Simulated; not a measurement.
# Epitaxial strain in NbPd3: moduli and critical thickness

Theory: DFT PBEsol, scalar-relativistic, plane waves, PAW. (420 eV cutoff, 10×10×6 k-mesh, Gaussian smearing of 0.10 eV, no spin polarisation)

Reference structure (relaxed):

```yaml
crystal:
  lattice:
    - [3.87746, 0.00000, 0.00000]
    - [0.00000, 3.87746, 0.00000]
    - [0.00000, 0.00000, 7.96599]
  atoms:
    - { symbol: Nb, position: [0.00000, 0.00000, 0.00000] }
    - { symbol: Nb, position: [0.50000, 0.50000, 0.50000] }
    - { symbol: Pd, position: [0.00000, 0.50000, 0.25000] }
    - { symbol: Pd, position: [0.50000, 0.00000, 0.25000] }
    - { symbol: Pd, position: [0.50000, 0.50000, 0.00000] }
    - { symbol: Pd, position: [0.50000, 0.00000, 0.75000] }
    - { symbol: Pd, position: [0.00000, 0.50000, 0.75000] }
    - { symbol: Pd, position: [0.00000, 0.00000, 0.50000] }
```

The a-b plane is strained alike in both directions, as on a substrate, while c and the atoms relax within the symmetry that the strain leaves. Stress is positive in compression; energies are free energies at the smearing used, per atom. In a metal the modulus and the response of c depend on the k mesh and the smearing, and in simple metals such as Al they can be off by tens of per cent.

```csv
strain (%),c (Å),σ in plane (GPa),ΔE (meV/atom)
-3.0,8.2194,11.51,30.95
-2.0,8.1315,7.39,13.32
-1.0,8.0482,3.49,3.21
+0.0,7.9660,-0.01,0.00
+1.0,7.8792,-2.99,2.83
+2.0,7.7923,-5.60,10.90
+3.0,7.7039,-7.85,23.50
```

Problem. Get the biaxial modulus twice, from the stresses and from the energies of the innermost pair.

Solution. From stress: M = −Δσ/Δε = (3.49 − (-2.99)) / 0.020 = 324 GPa. Two in-plane directions each store σε/2, so the energy density is Mε²: M = (mean ΔE)/(V ε²) = 3.02 meV / (14.971 Å³ × 0.010²) × 0.16022 GPa Å³/meV = 323 GPa. The two agree.

Problem. How well does Mε², with M from the stresses, predict the outermost points?

Solution. 27.2 meV predicted against 30.9 computed at -3.0 %; 27.2 meV predicted against 23.5 computed at +3.0 %. Compression costs more than stretching, the usual sign of bonds that stiffen as they shorten.

Problem. How does c respond, and up to what thickness can a film with 1 % or 2 % misfit stay coherent on a thick substrate?

Solution. c answers with ε_c = −1.06 ε. In an isotropic solid that ratio is 2ν/(1 − ν), so ν = r/(2 + r) = 0.35. A film of thickness h stores Mε²h per area, 32.4 mJ/m² per nm at 1 %. The Matthews–Blakeslee balance for pure edge misfit dislocations, h = b/(8πf(1 + ν)) × (ln(h/b) + 1), with b taken as the in-plane vector a = 3.88 Å, solved by iteration, gives 3.7 nm at f = 1 % and 1.2 nm at 2 %. This is an isotropic estimate in which the moduli cancel; the real Burgers vector, glide system, anisotropy and slow kinetics can shift it by a factor of a few, mostly upward.

Wall-clock times with 8 atoms in the input, where recorded: PBEsol single point, 70 s; PBEsol cell relaxation (6 runs), 4 to 5.2 min each. They ran on one thread of Arm Neoverse V1. Launch command: `dft run input.yaml --threads 1 --pin off --max-ram 2560MiB --backend cpu --events-out ev --progress --plain --runs-dir out`. Each time covers all that its run computed. The hosts were shared, so the times are rough. The program was a development build.
